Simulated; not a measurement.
**Equilibrium volume of YbP by functional**

```
CELL_PARAMETERS angstrom
0.00000 2.77575 2.77575
2.77575 0.00000 2.77575
2.77575 2.77575 0.00000
ATOMIC_POSITIONS crystal
Yb 0.50000 0.50000 0.50000
P 0.00000 0.00000 0.00000
```

The cell is COD entry 1539819, as deposited and not checked against the literature; nothing was relaxed.

Semilocal functionals without a Hubbard term describe localised f shells poorly; where the shell is localised, the real material differs.

Spin–orbit coupling is left out, though it moves levels of the heavy atoms by tenths of an eV or more.

All-electron LAPW, scalar-relativistic.

The runs use a Γ-centred 13×13×13 k mesh, Fermi–Dirac smearing of 0.03 eV, basis error target 0.25 meV/atom, no spin polarisation.

With PBE, a Birch–Murnaghan fit over five volumes gives V0 = 22.12 Å³/atom, B0 = 66.1 GPa and B0′ = 3.75. At the listed cell (21.39 Å³/atom) the functionals give these pressures:

```
functional  P (GPa)
       PBE     2.39
       LDA    -3.91
    PBEsol    -1.37
    r²SCAN     2.02
```

(1) Taking the stiffness at this cell, B = B0 + B0′P = 75.1 GPa, to hold for all functionals, estimate each one's zero-pressure volume for this shape.

(2) A second LDA run at V/V(cell) = 1.04 gives -6.18 GPa. Use both LDA points to improve its estimate.

(3) A second PBEsol run at V/V(cell) = 1.04 gives -3.81 GPa. Use both PBEsol points to improve its estimate.

## Answers

(1) Murnaghan's form from the cell, V0 = V (1 − B0′P/B)^(−1/B0′), gives LDA 20.39, PBEsol 21.01, r²SCAN 22.00 Å³/atom, against 22.12 for PBE; in length, LDA -2.7 %, PBEsol -1.7 %, r²SCAN -0.2 % from PBE. Each functional's own stiffness differs, by 20 to 30 % at times, and the shifts of volume are uncertain by as much.

(2) The mean modulus over that step is −ΔP/Δln V = 58 GPa. A Murnaghan curve with the same B0′ through both points has B0 = 77 GPa and V0 = 20.21 Å³/atom, which replaces the first estimate of 20.39.

(3) The mean modulus over that step is −ΔP/Δln V = 62 GPa. A Murnaghan curve with the same B0′ through both points has B0 = 72 GPa and V0 = 20.97 Å³/atom, which replaces the first estimate of 21.01.

Timing: 10 timed runs behind this (inputs of 2 atoms) took 34 to 60 s of wall time each (median 50 s), on one thread (processor not recorded). Launch command of the longest: `dft run input.yaml --threads 1 --pin off --max-ram 3072MiB --backend cpu --events-out ev --progress --plain --runs-dir out`. The program was a development build.
